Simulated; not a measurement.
## InAs: the effect of functional

The system is InAs.

```
In As
1.0
     4.25313    0.00000    0.00000
    -2.12657    3.68332    0.00000
     0.00000    0.00000    6.99298
In As
2 2
Cartesian
  0.0000 2.4555 0.0041
  2.1266 1.2278 3.5006
  0.0000 2.4555 2.6218
  2.1266 1.2278 6.1182
```

Measurements of this composition are mostly on another form, of space group No. 216.

The cell isn't the ideal one: volume scaled by 0.96.

Alike in all runs:

| Item | Value |
| --- | --- |
| Program | unnamed code |
| Task | single point |
| Potentials or basis | all-electron LAPW, scalar-relativistic |
| Cutoff | 263 eV (chosen from the basis error) |
| Basis error allowed | 0.002 eV/atom |
| k mesh | 7 × 7 × 4 |
| Occupations | fermi-dirac, width 0.05 eV |
| Spin | no spin polarisation |

| functional | gap on the mesh (eV) | pressure (GPa) |
| --- | --- | --- |
| LDA | none | -0.1 |
| PBEsol | ? | ? |
| r2SCAN | 0.36 | 2.5 |

What does the run with functional PBEsol give?

gap on the mesh none; pressure 1.7 GPa.

Caveats: spin-orbit coupling is left out, which moves the levels of the heavy elements (some runs).

A gap of «none» marks a metal or a gap under the smearing width.

Wall-clock times with 4 atoms in the input: LDA single point, 30 s; PBEsol single point, 30 s; r2SCAN single point, 35 s. They ran on 2 threads of Arm Neoverse V1. The times give a sense of scale, and aren't a controlled comparison. The hosts were shared, so the times are rough. The program was a development build.
